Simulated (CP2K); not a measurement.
Crystal: SnS.

```xyz
8
Lattice="11.2000 0.0000 0.0000 0.0000 3.9870 0.0000 0.0000 0.0000 4.3340" Properties=species:S:1:pos:R:3 pbc="T T T"
Sn    9.8627    2.9903    3.8148
Sn    6.9373    0.9968    1.6478
Sn    4.2627    2.9903    2.6862
Sn    1.3373    0.9968    0.5192
S     1.6710    2.9903    2.2567
S     3.9290    0.9968    0.0897
S     7.2710    2.9903    4.2443
S     9.5290    0.9968    2.0773
```

Program: CP2K 2026.2. Alike in all runs: task band structure; potentials or basis POTENTIAL_UZH Sn GTH-PBE-q4, S GTH-PBE-q6; DZVP-MOLOPT-PBE-GTH basis; no spin polarisation; cell as given; k mesh 2 × 5 × 5; smearing fermi-dirac 0.05 eV.

Q: Order these runs on this cell by their band gap on the k mesh, lowest first.
A. level PBEsol
B. level optB88-vdW; cutoff of the non-local correlation (Ry) 300
C. level MS2

A: A (0.90 eV), B (1.06 eV), C (1.35 eV).

Caveats: spin-orbit coupling is left out, which moves the levels of the heavy elements; the mesh misses the band edges, which the band path finds closer together; the basis of atomic orbitals isn't converged, which shifts pressures, moduli and gaps.

Runs at the PBE level aren't shown here.

Wall time of the runs with 8 atoms in the input: PBEsol band structure, 30 s; optB88-vdW band structure, 41 s; MS2 band structure, 73 s. They ran on one thread of Arm Neoverse V1. Launch command: `OMP_NUM_THREADS=1 cp2k.psmp -i sns_bands.inp -o sns_bands.out`. The times give a sense of scale, and aren't a controlled comparison. The hosts were shared, so the times are rough.
